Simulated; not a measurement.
Crystal: FeO2.

```xyz
3
Lattice="1.4959 0.8636 4.9211 -1.4959 0.8636 4.9211 0.0000 -1.7273 4.9211" Properties=species:S:1:pos:R:3 pbc="T T T"
Fe    0.0000    0.0000    7.3817
O     0.0000    0.0000    3.4264
O     0.0000    0.0000   11.3371
```

The cell comes from a database or a generator and needn't be the stable form of this composition.

Program: an electronic-structure code. Alike in all runs: task single point; level PBEsol; potentials or basis built-in PAW; cell as given; cutoff (eV) 420; smearing fermi-dirac 0.05 eV. Hardware: 2 threads of Intel(R) Xeon(R) Processor @ 2.50GHz (Skylake/Cascade Lake), with other jobs on the host.

**Question.** Order these runs on this cell by their wall time, lowest first.
A. spin collinear, ferromagnetic start; k mesh 10 × 10 × 10
B. spin off; k mesh 10 × 10 × 10
C. spin collinear, ferromagnetic start; fixed moment (μB) 0.8; k mesh 9 × 9 × 9

**Answer.** B (4.8 s), C (11 s), A (22 s).

Caveats: a cell with one magnetic atom can't hold antiferromagnetic order, which such compounds often take (some runs); the total moment is fixed, so each spin has its own Fermi level (some runs).
